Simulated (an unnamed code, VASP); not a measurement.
## Two plane-wave programs on RbCl

```xyz
2
Lattice="3.9360 0.0000 0.0000 0.0000 3.9360 0.0000 0.0000 0.0000 3.9360" Properties=species:S:1:pos:R:3 pbc="T T T"
Rb    0.0000    0.0000    0.0000
Cl    1.9680    1.9680    1.9680
```

Measurements of this composition are mostly on another form, of space group No. 225.

Alike in both runs: task single point; functional r2SCAN; k mesh 6 × 6 × 6; occupations gaussian, width 0.05 eV; no spin polarisation.

|  | VASP | unnamed code |
| --- | --- | --- |
| version | VASP 6.6.1 | unnamed code |
| potentials or method | VASP PAW PBE potentials, release 64 (Rb_sv, Cl) | scalar-relativistic, plane waves, PAW |
| plane-wave cutoff (eV) | 520 | 500 |
| valence electrons in the cell | 16 | 16 |

|  | VASP | unnamed code | unnamed code less VASP |
| --- | --- | --- | --- |
| gap on the k mesh at the Fermi level (eV) | 5.75 | 5.75 | -0.004 |
| least direct gap on the mesh (eV) | 5.84 | 5.84 | -0.005 |
| pressure (GPa) | -0.1 | -0.1 | 0.00 |

With one functional, cell and mesh, what is left measures potentials, basis and numerics.

Caveats: the PAW data sets were made with another functional, which shifts forces and pressure a little (VASP). r2SCAN opens gaps a little over a GGA but as a rule still falls short of measured ones. A k mesh can miss the band edges.

Cost of the runs:

- unnamed code: 3.4 s of wall time on 1 thread (processor not recorded), started by `dft run input.yaml --threads 1 --pin off --max-ram 1228MiB --backend cpu --events-out ev --progress --plain --runs-dir out`.

Each time is that of a single run on a host shared with other jobs, which can slow it. A run may also have computed things that aren't shown. The unnamed code was a development build. These times show the scale of the cost.
